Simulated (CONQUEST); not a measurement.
The system is MnH2O2 (Pyrochroite).

```
Mn O H
1.0
     3.25000    0.00000    0.00000
     0.00000    4.48000    0.00000
     0.00000    0.00000    5.62917
Mn O H
2 4 4
Direct
  0.00000 0.00000 0.00000
  0.50000 0.00000 0.50000
  0.00000 0.77400 0.33333
  0.50000 0.77400 0.83333
  0.00000 0.22600 0.66667
  0.50000 0.22600 0.16667
  0.00000 0.55400 0.33333
  0.50000 0.55400 0.83333
  0.00000 0.44600 0.66667
  0.50000 0.44600 0.16667
```

```yaml
Program: CONQUEST 1.3
Task: single point
Functional: PBE
Potentials_or_basis: PseudoDojo NC PBE, DZP, grid cutoff 150 Ha
k_mesh: 8 × 6 × 5
Occupations: fermi-dirac, width 0.05 eV
Spin: collinear spin, ferromagnetic start
Starting_moments: "[4.0, 4.0, 0.0, 0.0, 0.0, 0.0, 0.0, 0.0, 0.0, 0.0] μB"
```

On this cell: pressure 12.1 GPa; largest force 1.023 eV/Å; net moment 10.00 μB per cell; site moments Mn +4.82; O +0.07; H +0.01 μB; band gap on the k mesh 0.44 eV.

The same run follows on a disturbed copy (atoms moved at random, drawn with an rms of 0.05 Å):

```
Mn O H
1.0
     3.25000    0.00000    0.00000
     0.00000    4.48000    0.00000
     0.00000    0.00000    5.62917
Mn O H
2 4 4
Direct
  0.49075 0.99810 0.49853
  0.99075 0.99810 0.99853
  0.00778 0.78461 0.33594
  0.50778 0.78461 0.83594
  0.00951 0.20710 0.67349
  0.50951 0.20710 0.17349
  0.00701 0.54890 0.32818
  0.50701 0.54890 0.82818
  0.00026 0.44588 0.66652
  0.50026 0.44588 0.16652
```

Task: What does the disturbed cell give?

Result: The energy moves by +84.9 meV/atom; pressure 9.6 GPa; largest force 4.466 eV/Å; net moment 10.00 μB per cell; site moments Mn +4.80; O +0.07; H +0.03 μB; band gap on the k mesh none (metal or under the smearing width).

Forces in eV/Å, atoms in the order of the input:
```
Mn   0.524 -0.093  0.329
Mn   0.524 -0.093  0.329
O   -0.239 -4.096 -0.180
O   -0.239 -4.096 -0.180
O   -0.308  4.445 -0.309
O   -0.308  4.445 -0.309
H   -0.031  2.351  0.131
H   -0.031  2.351  0.131
H    0.094 -2.658  0.089
H    0.094 -2.658  0.089
```

Stress tensor (GPa, compression positive):
```
17.90  0.55 -0.13
 0.55 -7.14 -0.49
-0.13 -0.49 18.19
```

Caveats: the box holds several primitive cells, so bands are folded and the points are those of the box's own zone; moments can come out somewhat high in this basis; the basis of atomic orbitals isn't converged, which shifts pressures, moduli and gaps; only a ferromagnetic start was run, and an antiferromagnetic order may lie lower in energy; an odd mesh through Γ misses points on the zone boundary, where band edges often lie (some runs); forces of over 1 eV/Å show positions far from the minimum, so gaps and moduli don't describe the material at rest (some runs); semilocal functionals often make such compounds metallic where correlation or magnetic order opens a gap, which also shifts bond lengths (some runs).

Time and hardware: of two timed runs behind this (PBE single point), the shorter took 8.5 min of wall time and the longer 8.6 min, on one thread of Intel Xeon Platinum 8259CL (Skylake/Cascade Lake). Launch command: `OMP_NUM_THREADS=1 Conquest`. The hosts were shared with other jobs.
